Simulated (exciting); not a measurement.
# BAs (F-43m) in exciting: a series of runs, part 2 of 3

exciting sodium. The steps go on from the part before.

**3. Band structure, PBE, spin-orbit coupling, no magnetisation**

File input.xml:

```xml
<input>
  <title>BAs</title>
  <structure speciespath="./" tshift="false">
    <crystal scale="1">
      <basevect>0.000000000000 4.513610848669 4.513610848669</basevect>
      <basevect>4.513610848669 0.000000000000 4.513610848669</basevect>
      <basevect>4.513610848669 4.513610848669 0.000000000000</basevect>
    </crystal>
    <species speciesfile="As.xml" rmt="2">
      <atom coord="0.750000000000 0.750000000000 0.750000000000"/>
    </species>
    <species speciesfile="B.xml" rmt="1.45">
      <atom coord="0.000000000000 0.000000000000 0.000000000000"/>
    </species>
  </structure>
  <groundstate do="fromscratch" ngridk="7 7 7" rgkmax="7" gmaxvr="14" lmaxapw="10" lmaxmat="10" lmaxvr="8" xctype="GGA_PBE" stype="Fermi Dirac" swidth="0.00183747" nempty="20" ValenceRelativity="iora*" epsengy="1e-05" epspot="1e-05" maxscl="60" outputlevel="normal">
    <spin spinorb="true"/>
  </groundstate>
  <properties>
    <bandstructure>
      <plot1d>
        <path steps="80">
          <point coord="0 0 0" label="G"/>
          <point coord="0.5 0 0.5" label="X"/>
          <point coord="0.5 0.25 0.75" label="W"/>
          <point coord="0.375 0.375 0.75" label="K"/>
          <point coord="0 0 0" label="G"/>
          <point coord="0.5 0.5 0.5" label="L"/>
          <point coord="0.625 0.25 0.625" label="U"/>
          <point coord="0.5 0.25 0.75" label="W"/>
          <point coord="0.5 0.5 0.5" label="L"/>
          <point coord="0.375 0.375 0.75" label="K" breakafter="true"/>
          <point coord="0.625 0.25 0.625" label="U"/>
          <point coord="0.5 0 0.5" label="X"/>
        </path>
      </plot1d>
    </bandstructure>
    <dos nwdos="300" winddos="-0.6 0.5" inttype="tetra" ngrdos="100" nsmdos="0"/>
  </properties>
</input>
```

Potentials or basis: all-electron LAPW+lo, shipped species files, valence relativity iora*.

On the command line:

```sh
OMP_NUM_THREADS=1 exciting_smp
```

INFO.OUT:

```text
================================================================================
EXCITING SODIUM started
All units are atomic (Hartree, Bohr, etc.)
================================================================================

********************************************************************************
* Ground-state run starting from atomic densities                              *
********************************************************************************

++++++++++++++++++++++++++++++++++++++++++++++++++++++++++++++++++++++++++++++++
+ Starting initialization                                                      +
++++++++++++++++++++++++++++++++++++++++++++++++++++++++++++++++++++++++++++++++

 Lattice vectors (cartesian) :
      0.0000000000      4.5136108487      4.5136108487
      4.5136108487      0.0000000000      4.5136108487
      4.5136108487      4.5136108487      0.0000000000

 Reciprocal lattice vectors (cartesian) :
     -0.6960264761      0.6960264761      0.6960264761
[... 959 lines left out ...]
++++++++++++++++++++++++++++++++++++++++++++++++++++++++++++++++++++++++++++++++
 Total energy                               :     -2285.94904473
 _______________________________________________________________
 Fermi energy                               :         0.31475506
 Kinetic energy                             :      2336.68096322
 Coulomb energy                             :     -4534.65700976
 Exchange energy                            :       -86.16934156
 Correlation energy                         :        -1.80365665
 No external B-field energy in total energy
[... 14 lines left out ...]
 Moments :
     interstitial                 :    -0.00000000    -0.00000000     0.00000000
     moment in muffin-tin spheres :
         atom     1    As         :    -0.00000000    -0.00000000    -0.00000000
         atom     2     B         :     0.00000000     0.00000000    -0.00000000
     total moment in muffin-tins  :    -0.00000000    -0.00000000    -0.00000000
     total moment                 :    -0.00000000    -0.00000000     0.00000000

++++++++++++++++++++++++++++++++++++++++++++++++++++++++++++++++++++++++++++++++
+ Self-consistent loop stopped                                                 +
++++++++++++++++++++++++++++++++++++++++++++++++++++++++++++++++++++++++++++++++
 STATE.OUT is written

********************************************************************************
* Groundstate module stopped                                                   *
********************************************************************************

--------------------------------------------------------------------------------
- CAUTION! Warnings have been written in file WARNING.OUT !                    -
--------------------------------------------------------------------------------
================================================================================
| EXCITING SODIUM stopped                                                      =
================================================================================
```

stdout:

```text
Info(bandstr):
 band structure plot written to BAND.OUT

 Fermi energy is at zero in plot

 Vertex location lines written to BANDLINES.OUT

Info(dos):

   Total density of states written to TDOS.OUT

   Fermi energy is at zero in plot

   DOS units are states/Hartree/unit cell
```

Results:

```
Band gap on the k mesh                            : 1.15 eV, indirect (least direct gap 3.08 eV)
Band gap along the path                           : 1.13 eV, indirect (least direct gap 3.08 eV)
All electrons inside the program's atomic spheres : As 30.44; B 3.17 (radii As 2.0, B 1.45 bohr)
```

Levels at the corners of the path, in eV from the valence-band top:
| point | band 16 | band 17 | band 18 | band 19 | band 20 | band 21 |
| --- | --- | --- | --- | --- | --- | --- |
| Γ | 0.00 | 0.00 | 0.00 | 3.08 | 3.08 | 3.29 |
| X | -4.20 | -4.07 | -4.07 | 1.38 | 1.38 | 1.39 |
| W | -5.48 | -5.25 | -5.23 | 5.20 | 5.21 | 5.88 |
| K | -5.96 | -3.55 | -3.54 | 1.99 | 2.00 | 5.48 |
| Γ | 0.00 | 0.00 | 0.00 | 3.08 | 3.08 | 3.29 |
| L | -1.96 | -1.81 | -1.81 | 2.63 | 2.63 | 4.69 |
| U | -5.96 | -3.55 | -3.54 | 1.99 | 2.00 | 5.48 |
| W | -5.48 | -5.25 | -5.23 | 5.20 | 5.21 | 5.88 |
| L | -1.96 | -1.81 | -1.81 | 2.63 | 2.63 | 4.69 |
| K | -5.96 | -3.55 | -3.54 | 1.99 | 2.00 | 5.48 |
| U | -5.96 | -3.55 | -3.54 | 1.99 | 2.00 | 5.48 |
| X | -4.20 | -4.07 | -4.07 | 1.38 | 1.38 | 1.39 |

States per cell in windows of 1 eV (zero at the valence-band top; states under -8 eV left out):
| from (eV) | total |
| --- | --- |
| -8.0 | 0.68 |
| -7.0 | 0.30 |
| -6.0 | 0.75 |
| -5.0 | 0.93 |
| -4.0 | 1.07 |
| -3.0 | 1.00 |
| -2.0 | 0.52 |
| -1.0 | 0.14 |
| 0.0 | 0.00 |
| 1.0 | 0.17 |
| 2.0 | 0.64 |
| 3.0 | 1.40 |
| 4.0 | 0.88 |
| 5.0 | 1.38 |
| 6.0 | 0.81 |
| 7.0 | 0.92 |

Caveat: total energies with spin-orbit coupling aren't reliable in this program, so none is listed and the log's shouldn't be used; the tetrahedron DOS on this energy grid can lose part of the weight of narrow d or f bands.

**4. Electric field gradients, BLYP+TS (atoms moved at random, drawn with an rms of 0.05 Å)**

File run_exciting.py:

```python
import subprocess
import xml.etree.ElementTree as ET
from ase.io import read
from ase.units import Bohr

atoms = read("BAs.xyz")
rmt = {'As': 2.0, 'B': 1.45}  # bohr
tasks = """
<groundstate do="fromscratch" ngridk="5 5 5" rgkmax="7" gmaxvr="14" lmaxapw="10" lmaxmat="10" lmaxvr="8" stype="Fermi Dirac" swidth="0.00036749" nempty="10" ValenceRelativity="iora*" epsengy="1e-05" epspot="1e-05" maxscl="60" tforce="true" outputlevel="low">
  <libxc exchange="XC_GGA_X_B88" correlation="XC_GGA_C_LYP"/>
</groundstate>
<properties>
  <EFG/>
  <mossbauer/>
  <TSvdW/>
</properties>
"""

root = ET.Element("input")
ET.SubElement(root, "title").text = "BAs"
structure = ET.SubElement(root, "structure", speciespath="./", tshift="false")
crystal = ET.SubElement(structure, "crystal", scale="1.0")
for vector in atoms.cell / Bohr:
    ET.SubElement(crystal, "basevect").text = " ".join(f"{x:.12f}" for x in vector)
symbols = atoms.get_chemical_symbols()
for element in dict.fromkeys(symbols):
    species = ET.SubElement(structure, "species", speciesfile=element + ".xml", rmt=str(rmt[element]))
    for symbol, position in zip(symbols, atoms.get_scaled_positions(wrap=False)):
        if symbol == element:
            ET.SubElement(species, "atom", coord=" ".join(f"{x:.12f}" for x in position))
root.extend(ET.fromstring("<tasks>" + tasks + "</tasks>"))
ET.indent(root)
ET.ElementTree(root).write("input.xml")
subprocess.run(["exciting_smp"], check=True)
```

File BAs.xyz:

```xyz
2
Lattice="0.0000000000 2.3885000000 2.3885000000 2.3885000000 0.0000000000 2.3885000000 2.3885000000 2.3885000000 0.0000000000" Properties=species:S:1:pos:R:3 pbc="T T T"
As     3.5965125370      3.6233138955      3.5551938755
B      0.0600707750     -0.0004872540     -0.0518925510
```

Potentials or basis: all-electron LAPW+lo, shipped species files, valence relativity iora*.

On the command line:

```sh
OMP_NUM_THREADS=1 python run_exciting.py
```

What it wrote:

```text
================================================================================
EXCITING SODIUM started
[... 10 lines left out ...]

 Lattice vectors (cartesian) :
      0.0000000000      4.5136108516      4.5136108516
      4.5136108516      0.0000000000      4.5136108516
      4.5136108516      4.5136108516      0.0000000000

 Reciprocal lattice vectors (cartesian) :
     -0.6960264757      0.6960264757      0.6960264757
      0.6960264757     -0.6960264757      0.6960264757
      0.6960264757      0.6960264757     -0.6960264757

 Unit cell volume                           :     183.9087254003
 Brillouin zone volume                      :       1.3487680528

 Species :    1 (As)
     parameters loaded from                 :    As.xml
[... 373 lines left out ...]

--------------------------------------------------------------------------------
- Writing atomic positions and forces                                          -
--------------------------------------------------------------------------------

 Atomic positions (lattice) :
 atom     1  As  :     0.74984200    0.73862100    0.76714100
 atom     2   B  :     0.97646000    0.00181400    0.02333600

 Total atomic forces including IBS (cartesian) :
 atom     1  As  :     0.01440974   -0.01256837   -0.00634626
 atom     2   B  :    -0.01440974    0.01256837    0.00634626

 Atomic force components including IBS (cartesian) :
 atom     1  As  :     0.02448518   -0.02169257   -0.01282366   HF force
                 :    -0.00680920    0.00620824    0.00463537   core correction
                 :    -0.00326624    0.00291597    0.00184204   IBS correction
 atom     2   B  :    -0.02448518    0.02169257    0.01282366   HF force
                 :     0.00680920   -0.00620824   -0.00463537   core correction
                 :     0.00326624   -0.00291597   -0.00184204   IBS correction

********************************************************************************
* Groundstate module stopped                                                   *
********************************************************************************

================================================================================
| EXCITING SODIUM stopped                                                      =
================================================================================
```

input.xml:

```text
<input>
  <title>BAs</title>
  <structure speciespath="./" tshift="false">
    <crystal scale="1.0">
      <basevect>0.000000000000 4.513610851562 4.513610851562</basevect>
      <basevect>4.513610851562 0.000000000000 4.513610851562</basevect>
      <basevect>4.513610851562 4.513610851562 0.000000000000</basevect>
    </crystal>
    <species speciesfile="As.xml" rmt="2.0">
      <atom coord="0.749842000000 0.738621000000 0.767141000000" />
    </species>
    <species speciesfile="B.xml" rmt="1.45">
      <atom coord="-0.023540000000 0.001814000000 0.023336000000" />
    </species>
  </structure>
  <groundstate do="fromscratch" ngridk="5 5 5" rgkmax="7" gmaxvr="14" lmaxapw="10" lmaxmat="10" lmaxvr="8" stype="Fermi Dirac" swidth="0.00036749" nempty="10" ValenceRelativity="iora*" epsengy="1e-05" epspot="1e-05" maxscl="60" tforce="true" outputlevel="low">
    <libxc exchange="XC_GGA_X_B88" correlation="XC_GGA_C_LYP" />
  </groundstate>
  <properties>
    <EFG />
    <mossbauer />
    <TSvdW />
  </properties>
</input>
```

What came out:

- Free energy: -62214.6482 eV
- Band gap on the k mesh: 0.85 eV, indirect (least direct gap 2.42 eV)
- Dispersion energy per atom: -0.226 eV

Levels at points of the mesh, in eV from the valence-band top:
```
           k point  band 6  band 7  band 8  band 9  band 10  band 11  band 12  band 13
(0.00, 0.00, 0.00)  -15.86   -0.89   -0.70    0.00     2.42     2.95     3.12     4.08
```

Electric field gradients, principal values (1e21 V/m²):
```
atom     Vxx     Vyy    Vzz     η
1 As  -0.438  -1.193  1.632  0.46
 2 B  -0.040  -0.093  0.133  0.40
```

Caveat: the k mesh is coarse (spacing up to 0.46 Å⁻¹), so the values aren't converged; the dispersion energy is computed afterwards and isn't part of the total energy; EFG.OUT prints the tensor in atomic units and with the sign opposite to the usual one; an odd mesh through Γ misses points on the zone boundary, where band edges often lie.

(Continued in part 3 of 3.)
